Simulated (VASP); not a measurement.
# EuO (Fm-3m) in VASP: further runs

EuO is run at these levels: r2SCAN; tasks: single point, relaxation of cell and atoms.

Program: VASP 6.6.1. These are calculated values, not measurements. Logs are shortened: lines on timing, memory, paths and dates and some standing lists are left out, and cuts for length are marked.

### Step 1. The cell of the first run

Symmetry: Fm-3m, No. 225, cubic system. The conventional cell has a = 5.048 Å, b = 5.048 Å, c = 5.048 Å, α = 90.00°, β = 90.00°, γ = 90.00°. Within 3.3 Å of Eu (site symmetry m-3m) lie 6 O at 2.52 Å. Within 3.3 Å of O (site symmetry m-3m) lie 6 Eu at 2.52 Å.

### Step 2. Single point, r2SCAN, collinear spin, ferromagnetic start

Contents of POSCAR:

```
EuO
1.0
    0.0000000000      2.5241909815      2.5241909815
    2.5241909815      0.0000000000      2.5241909815
    2.5241909815      2.5241909815      0.0000000000
Eu O
1 1
Direct
    0.0000000000      0.0000000000      0.0000000000
    0.5000000000      0.5000000000      0.5000000000
```

Contents of INCAR.step1:

```
SYSTEM = EuO
PREC     = Accurate       ! precision mode
ENCUT    = 520            ! plane-wave cutoff, eV
ISMEAR   = 0              ! smearing method
SIGMA    = 0.01           ! smearing width, eV
LREAL    = .FALSE.        ! projectors in reciprocal space
LASPH    = .TRUE.         ! aspherical terms in the spheres
NELM     = 150            ! most SCF steps
ISPIN    = 2              ! spin polarisation
MAGMOM   = 7 0            ! initial moments
LMAXMIX  = 6              ! l up to which the mixer works
NBANDS   = 22             ! bands
GGA      = PE             ! functional
ALGO     = Normal         ! electronic algorithm
EDIFF    = 1E-4           ! SCF threshold, eV
LWAVE    = .TRUE.         ! write WAVECAR
LCHARG   = .FALSE.        ! write CHGCAR
```

Contents of INCAR.step2:

```
SYSTEM = EuO
PREC     = Accurate       ! precision mode
ENCUT    = 520            ! plane-wave cutoff, eV
EDIFF    = 1E-6           ! SCF threshold, eV
ISMEAR   = 0              ! smearing method
SIGMA    = 0.01           ! smearing width, eV
LREAL    = .FALSE.        ! projectors in reciprocal space
LASPH    = .TRUE.         ! aspherical terms in the spheres
NELM     = 150            ! most SCF steps
ALGO     = Normal         ! electronic algorithm
ISIF     = 2              ! what is computed and relaxed
LWAVE    = .FALSE.        ! write WAVECAR
LCHARG   = .FALSE.        ! write CHGCAR
ISPIN    = 2              ! spin polarisation
MAGMOM   = 7 0            ! initial moments
LORBIT   = 11             ! projections on sites
LMAXMIX  = 6              ! l up to which the mixer works
METAGGA  = R2SCAN         ! meta-GGA
LMIXTAU  = .TRUE.       
NBANDS   = 22             ! bands
ISTART   = 1
```

Contents of KPOINTS:

```
regular mesh
0
G
  10 10 10
  0 0 0
```

Potentials or basis: VASP PAW PBE potentials, release 64 (Eu, O).

The run is started by

```console
cat potpaw_PBE.64/Eu/POTCAR potpaw_PBE.64/O/POTCAR > POTCAR
cp INCAR.step1 INCAR
mpirun -np 1 vasp_std > vasp.out
cp INCAR.step2 INCAR
mpirun -np 1 vasp_std > vasp.out
```

OUTCAR:

```text
SYSTEM = EuO
   PREC = Accurate
   ENCUT = 520
   EDIFF = 1E-6
   ISMEAR = 0
   LREAL = .FALSE.
   LASPH = .TRUE.
   NELM = 150
   ISIF = 2
   ISPIN = 2
   LORBIT = 11
   METAGGA = R2SCAN
   ISTART = 1

 ion  position               nearest neighbor table
   1  0.000  0.000  0.000-   2 2.52   2 2.52   2 2.52   2 2.52   2 2.52   2 2.52
   2  0.500  0.500  0.500-   1 2.52   1 2.52   1 2.52   1 2.52   1 2.52   1 2.52

  LATTYP: Found a face centered cubic cell.
 ALAT       =     5.0483819630

  Lattice vectors:

 A1 = (   0.0000000000,   2.5241909815,   2.5241909815)
 A2 = (   2.5241909815,   0.0000000000,   2.5241909815)
 A3 = (   2.5241909815,   2.5241909815,   0.0000000000)

Analysis of symmetry for initial positions (statically):
=====================================================================
 Subroutine PRICEL returns:
 Original cell was already a primitive cell.

 Routine SETGRP: Setting up the symmetry group for a
 face centered cubic supercell.

 Subroutine GETGRP returns: Found 48 space group operations
 (whereof 48 operations were pure point group operations)
 out of a pool of 48 trial point group operations.

The static configuration has the point symmetry O_h .

Analysis of symmetry for dynamics (positions and initial velocities):
=====================================================================
 Subroutine PRICEL returns:
 Original cell was already a primitive cell.

 Routine SETGRP: Setting up the symmetry group for a
 face centered cubic supercell.

 Subroutine GETGRP returns: Found 48 space group operations
 (whereof 48 operations were pure point group operations)
 out of a pool of 48 trial point group operations.

The dynamic configuration has the point symmetry O_h .

Analysis of structural, dynamic, and magnetic symmetry:
=====================================================================
 Subroutine PRICEL returns:
 Original cell was already a primitive cell.

 Routine SETGRP: Setting up the symmetry group for a
 face centered cubic supercell.

 Subroutine GETGRP returns: Found 48 space group operations
 (whereof 48 operations were pure point group operations)
 out of a pool of 48 trial point group operations.

The overall configuration has the point symmetry O_h .

 Subroutine INISYM returns: Found 48 space group operations
 (whereof 48 operations are pure point group operations),
 and found     1 'primitive' translations

----------------------------------------------------------------------------------------

                                     Primitive cell

  volume of cell :      32.1660

  direct lattice vectors                    reciprocal lattice vectors
     0.000000000  2.524190981  2.524190981    -0.198083269  0.198083269  0.198083269
     2.524190981  0.000000000  2.524190981     0.198083269 -0.198083269  0.198083269
     2.524190981  2.524190981  0.000000000     0.198083269  0.198083269 -0.198083269

  length of vectors
     3.569745120  3.569745120  3.569745120     0.343090285  0.343090285  0.343090285

  position of ions in fractional coordinates (direct lattice)
     0.000000000  0.000000000  0.000000000
     0.500000000  0.500000000  0.500000000

  ion indices of the primitive-cell ions
   primitive index   ion index
                 1           1
                 2           2

----------------------------------------------------------------------------------------

 KPOINTS: regular mesh

Automatic generation of k-mesh.
 Grid dimensions read from file:
 generate k-points for:   10   10   10

 Generating k-lattice:

  Cartesian coordinates                     Fractional coordinates (reciprocal lattice)
    -0.019808327  0.019808327  0.019808327     0.100000000  0.000000000  0.000000000
     0.019808327 -0.019808327  0.019808327     0.000000000  0.100000000  0.000000000
     0.019808327  0.019808327 -0.019808327     0.000000000  0.000000000  0.100000000

  Length of vectors
     0.034309029  0.034309029  0.034309029

  Shift w.r.t. Gamma in fractional coordinates (k-lattice)
     0.000000000  0.000000000  0.000000000

 Subroutine IBZKPT returns following result:
 ===========================================

 Found     47 irreducible k-points:

 Following reciprocal coordinates:
            Coordinates               Weight
  0.000000  0.000000  0.000000      1.000000
  0.100000  0.000000  0.000000      8.000000
  0.200000  0.000000  0.000000      8.000000
  0.300000  0.000000  0.000000      8.000000
  0.400000  0.000000  0.000000      8.000000
  0.500000  0.000000  0.000000      4.000000
[... 16 lines left out ...]
  0.300000  0.300000  0.000000      6.000000
  0.400000  0.300000  0.000000     24.000000
 [... further k-points ...]
   k-points           NKPTS =     47   k-points in BZ     NKDIM =     47   number of bands    NBANDS=     22
   number of dos      NEDOS =    301   number of ions     NIONS =      2
   total plane-waves  NPLWV =  21952
   dimension x,y,z NGX =    28 NGY =   28 NGZ =   28
   dimension x,y,z NGXF=    56 NGYF=   56 NGZF=   56
   ions per type =               1   1
   NGX,Y,Z   is equivalent  to a cutoff of  13.04, 13.04, 13.04 a.u.
   NGXF,Y,Z  is equivalent  to a cutoff of  26.08, 26.08, 26.08 a.u.
 SYSTEM =  EuO
   PREC   = accura    normal or accurate (medium, high low for compatibility)
   ISTART =      1    job   : 0-new  1-cont  2-samecut
   ICHARG =      0    charge: 1-file 2-atom 10-const
   ISPIN  =      2    spin polarized calculation?
   LNONCOLLINEAR =      F non collinear calculations
   LSORBIT =      F    spin-orbit coupling
   LASPH  =      T    aspherical Exc in radial PAW
   ENCUT  =  520.0 eV  38.22 Ry    6.18 a.u.   6.64  6.64  6.64*2*pi/ulx,y,z
   NELM   =    150;   NELMIN=  2; NELMDL=  0     # of ELM steps
   EDIFF  = 0.1E-05   stopping-criterion for ELM
   LREAL  =      F    real-space projection
   EDIFFG = 0.1E-04   stopping-criterion for IOM
   NSW    =      0    number of steps for IOM
   IBRION =     -1    ionic relax: 0-MD 1-quasi-New 2-CG
   NFREE  =      0    steps in history (QN), initial steepest desc. (CG)
   ISIF   =      2    stress and relaxation
   ISYM   =      2    0-nonsym 1-usesym 2-fastsym
   POTIM  = 0.5000    time-step for ionic-motion
   TEBEG  =    0.0;   TEEND  =   0.0 temperature during run
   PSTRESS=    0.0 pullay stress
   NELECT =      23.0000    total number of electrons
   NUPDOWN=      -1.0000    fix difference up-down
   EMIN   =  10.00;   EMAX   =-10.00  energy-range for DOS
   EFERMI =   0.00;   METHOD = LEGACY
   ISMEAR =     0;   SIGMA  =   0.01  broadening in eV -4-tet -1-fermi 0-gaus
   EFERMI_NEDOS =   21; number of points for ismear=-14 and -15
   IALGO  =     38    algorithm
   IMIX   =      4    mixing-type and parameters
     AMIX     =   0.40;   BMIX     =  1.00
     AMIX_MAG =   1.60;   BMIX_MAG =  1.00
  volume/ion in A,a.u.               =      16.08       108.53
  Fermi-wavevector in a.u.,A,eV,Ry     =   1.463924  2.766415 29.158290  2.143074
  Thomas-Fermi vector in A             =   2.579961
   LORBIT       =     11    0 simple, 1 ext, 2 COOP (PROOUT), +10 PAW based schemes
   METAGGA = R2SCAN    functional components
   LHFCALC =     F    Hartree Fock is set to
   AEXX    =    0.0000 exact exchange contribution
   IVDW    =     0    specifies the selected vdW correction
   LEPSILON=     F    determine dielectric tensor
   LRPA    =     F    only Hartree local field effects (RPA)
 spin polarized calculation
 Gauss-broadening in eV      SIGMA  =   0.01
  energy-cutoff  :      520.00
  volume of cell :       32.17
 maximum number of plane-waves:       893
   NGX = 13   NGY = 13   NGZ = 13

 number of electron      22.9999997 magnetization       6.9827478

 Free energy of the ion-electron system (eV)
  ---------------------------------------------------
  ext. energy  EPLUGINS =         0.00000000
  ---------------------------------------------------
  free energy    TOTEN  =       -51.80953861 eV

  energy without entropy =      -51.80949394  energy(sigma->0) =      -51.80951628

 E-fermi :   5.0898     XC(G=0): -11.7493

 val. band max:        5.0846820462   @ k =   0.1000   0.0000   0.0000
 cond. band min:       5.1008350574   @ k =   0.1000   0.1000   0.0000
 fundamental gap:      0.0161530112
 Fermi energy:         5.0898425535

 spin component 1

 k-point     1 :       0.0000    0.0000    0.0000
  band No.  band energies     occupation
      1     -37.8804      1.00000
      2     -15.6278      1.00000
      3     -15.6278      1.00000
      4     -15.6278      1.00000
      5     -15.1069      1.00000
      6       0.7431      1.00000
[... 14 lines left out ...]
     21       9.2990      0.00000
     22      14.8202      0.00000

 k-point     2 :       0.1000    0.0000    0.0000
  band No.  band energies     occupation
      1     -37.8691      1.00000
      2     -16.1341      1.00000
      3     -15.6370      1.00000
      4     -15.6370      1.00000
      5     -14.6288      1.00000
      6       0.4353      1.00000
[... 14 lines left out ...]
     21       9.6463      0.00000
     22      15.4432      0.00000
[... 523 lines left out ...]
     21      12.2969      0.00000
     22      20.1551      0.00000

 k-point    24 :       0.4000    0.3000    0.0000
  band No.  band energies     occupation
      1     -37.7553      1.00000
      2     -16.9672      1.00000
      3     -15.9868      1.00000
      4     -15.9295      1.00000
      5     -14.3324      1.00000
      6      -0.1618      1.00000
[... 14 lines left out ...]
     21      12.7852      0.00000
     22      17.8203      0.00000

 [... further k-points ...]

 spin component 2

 k-point     1 :       0.0000    0.0000    0.0000
  band No.  band energies     occupation
      1     -34.2794      1.00000
      2     -15.2105      1.00000
      3     -12.9798      1.00000
      4     -12.9798      1.00000
      5     -12.9798      1.00000
      6       0.8095      1.00000
[... 14 lines left out ...]
     21      11.3624      0.00000
     22      16.9127      0.00000

 k-point     2 :       0.1000    0.0000    0.0000
  band No.  band energies     occupation
      1     -34.2637      1.00000
      2     -15.4125      1.00000
      3     -12.9896      1.00000
      4     -12.9896      1.00000
      5     -12.8273      1.00000
      6       0.5476      1.00000
[... 14 lines left out ...]
     21      11.4825      0.00000
     22      17.4010      0.00000
[... 523 lines left out ...]
     21      13.5469      0.00000
     22      22.0354      0.00000

 k-point    24 :       0.4000    0.3000    0.0000
  band No.  band energies     occupation
      1     -34.1052      1.00000
      2     -15.8801      1.00000
      3     -13.4920      1.00000
      4     -13.3673      1.00000
      5     -13.0723      1.00000
      6       0.0850      1.00000
[... 14 lines left out ...]
     21      14.2824      0.00000
     22      19.5696      0.00000

 [... further k-points ...]

------------------------ aborting loop because EDIFF is reached ----------------------------------------

  FORCE on cell =-STRESS in cart. coord.  units (eV):
  Direction    XX          YY          ZZ          XY          YZ          ZX
  --------------------------------------------------------------------------------------
  -------------------------------------------------------------------------------------
  Total       -0.0628767     -0.0628767     -0.0628767      0.0000000      0.0000000     -0.0000000
  in kB       -3.1318682     -3.1318682     -3.1318682      0.0000000      0.0000000     -0.0000000
  external PRESSURE =      -3.1318682 kB  Pullay stress =       0.0000000 kB

 VOLUME and BASIS-vectors are now :
 -----------------------------------------------------------------------------
  energy-cutoff  :      520.00
  volume of cell :       32.17
      direct lattice vectors                 reciprocal lattice vectors
     0.000000000  2.524190981  2.524190981    -0.198083269  0.198083269  0.198083269
     2.524190981  0.000000000  2.524190981     0.198083269 -0.198083269  0.198083269
     2.524190981  2.524190981  0.000000000     0.198083269  0.198083269 -0.198083269

 POSITION                                       TOTAL-FORCE (eV/Angst)
 -----------------------------------------------------------------------------------
      0.00000      0.00000      0.00000         0.000000     -0.000000      0.000000
      2.52419      2.52419      2.52419        -0.000000      0.000000     -0.000000
 -----------------------------------------------------------------------------------
    total drift:                                0.000000      0.000000      0.000000

  FREE ENERGIE OF THE ION-ELECTRON SYSTEM (eV)
  ---------------------------------------------------
  free  energy   TOTEN  =       -51.8095386115 eV

  energy  without entropy=      -51.8094939424  energy(sigma->0) =      -51.80951628

 total charge

# of ion       s       p       d       f       tot
--------------------------------------------------
    1        2.040   5.817   0.394   6.645  14.896
    2        1.559   3.446   0.000   0.000   5.005
--------------------------------------------------
tot          3.600   9.263   0.394   6.645  19.901

 magnetization (x)

# of ion       s       p       d       f       tot
--------------------------------------------------
    1       -0.024  -0.181   0.145   6.593   6.534
    2       -0.006  -0.102   0.000   0.000  -0.108
--------------------------------------------------
tot         -0.030  -0.283   0.145   6.593   6.426
```

It took 4.7 min on 1 thread of Intel Xeon Platinum 8259CL at 2.50GHz (Skylake/Cascade Lake), shared host; peak memory 0.23 GiB.

What came out:

```
Free energy                                           : -51.8095 eV
Pressure                                              : -0.3 GPa
Band gap on the k mesh                                : zero (filled and empty bands overlap)
Net moment                                            : 6.98 μB per cell
Site moments                                          : Eu +6.53; O -0.11 μB
Valence electrons inside the program's atomic spheres : Eu 14.90; O 5.00
```

Levels at points of the mesh, in eV from the Fermi level:
Spin up:
```
           k point  band 12  band 13  band 14  band 15  band 16  band 17  band 18  band 19
(0.00, 0.00, 0.00)    -0.31     0.07     0.07     0.07     0.19     1.77     1.77     1.77
(0.50, 0.00, 0.00)    -0.31    -0.31    -0.30    -0.28     2.53     4.73     4.73     5.45
(0.50, 0.50, 0.00)    -0.43    -0.43    -0.29    -0.06    -0.06     3.98     6.18     7.02
```
Spin down:
```
           k point  band 6  band 7  band 8  band 9  band 10  band 11
(0.00, 0.00, 0.00)   -4.28   -4.28   -4.28    1.38     2.98     2.98
(0.50, 0.00, 0.00)   -6.29   -5.45   -5.45    3.37     4.69     5.52
(0.50, 0.50, 0.00)   -4.16   -4.16   -4.14   -0.28     5.15     5.48
```

Caveat: the PAW data sets were made with another functional, which shifts forces and pressure a little; spin-orbit coupling is left out, which moves the levels of the heavy elements; a cell with one magnetic atom can't hold antiferromagnetic order, which such compounds often take; without U or exact exchange the f levels are misplaced, which can shift volumes. With open d or f shells a metallic result of r2SCAN can be an artefact of self-interaction; +U or a hybrid may open a gap.

[end of part 1 of 2]
